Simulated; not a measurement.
**MnRh under changes of volume**

One of the cells (13.746 Å³/atom); the others are scaled copies at fixed shape and fractional positions:

```
CELL_PARAMETERS angstrom
2.77893 0.00000 0.00000
0.00000 2.77893 0.00000
0.00000 0.00000 3.56000
ATOMIC_POSITIONS crystal
Rh 0.50000 0.50000 0.50000
Mn 0.00000 0.00000 0.00000
```

```yaml
Program: an electronic-structure code
Functional: PBE
Potentials_or_basis: built-in PAW
Cutoff: "420 eV (not typed: the program's choice for these potentials)"
k_mesh: 10 × 10 × 8
Occupations: fermi-dirac, width 0.05 eV
Spin: collinear spin, ferromagnetic start
Starting_moments: "[0.6, 4.0] μB"
```

```csv
volume (Å³/atom),energy over the lowest point (meV/atom),pressure (GPa),moment (μB per cell)
12.921,?,?,?
13.196,11.63,7.0,3.14
13.471,2.77,3.4,3.24
13.746,0.00,0.1,3.34
14.021,2.84,-2.8,3.43
14.296,10.38,-5.3,3.54
14.571,21.46,-7.4,3.65
```

**Question.** What does the run at 12.921 Å³/atom give?

**Answer.** Energy over the lowest point 27.20 meV/atom; pressure 11.1 GPa; moment 3.02 μB per cell.

Worked out: A Birch-Murnaghan fit of order 3 (a polynomial in V^(-2/3)) to the other rows has its minimum at 13.73 Å³/atom with B0 = V·E''(V) = 159 GPa and B' = 7.4 at fixed shape and positions, which overstates the stiffness. It gives 28.17 meV/atom at 12.921 Å³/atom, against the run's 27.20, and -dE/dV = 12.1 GPa, against 11.1. A straight line through the other rows of the moment, of slope 0.368 μB per Å³/atom, extrapolates to 3.04 μB, against the run's 3.02.

Energies are extrapolated to zero smearing.

Time and hardware: 7 timed runs behind this (PBE single point; inputs of 2 atoms) took 4.7 to 20 s of wall time each (median 5 s), on 2 threads of Arm Neoverse V2. Launch command: `dft run input.yaml --threads 2 --pin off --max-ram 5120MiB --backend cpu --events-out ev --progress --plain --runs-dir out`. The hosts were shared, so the times are rough. The program was a development build.
